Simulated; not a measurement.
## Cu3Pd: single point with PBEsol

Crystal: Cu3Pd.

```
Pd Cu
1.0
     3.69700    0.00000    0.00000
     0.00000    3.69700    0.00000
     0.00000    0.00000    3.65900
Pd Cu
1 3
Cartesian
  0.0000 0.0000 0.0000
  1.8485 1.8485 0.0000
  1.8485 0.0000 1.8295
  0.0000 1.8485 1.8295
```

```
Program             : unnamed code
Task                : single point
Functional          : PBEsol
Potentials or basis : all-electron LAPW, scalar-relativistic
Cutoff              : 293 eV (chosen from the basis error)
Basis error allowed : 0.001 eV/atom
k mesh              : 7 × 7 × 7
Occupations         : fermi-dirac, width 0.05 eV
Spin                : no spin polarisation
```

* Pressure: -3.9 GPa
* Band gap on the k mesh: none (metal or under the smearing width)

Stress tensor (GPa, compression positive):
```
-4.08  0.00  0.00
 0.00 -4.08  0.00
 0.00  0.00 -3.60
```

Levels at points of the mesh, in eV from the Fermi level:
```
           k point  band 39  band 40  band 41  band 42  band 43  band 44  band 45  band 46
(0.00, 0.00, 0.00)    -0.82    -0.43    -0.38    -0.38     1.94     1.94     2.15     8.19
```

Run time: 12 s on 2 threads of AMD EPYC 9R45 96-Core Processor (Zen 5) (shared host), peak memory 0.58 GiB.
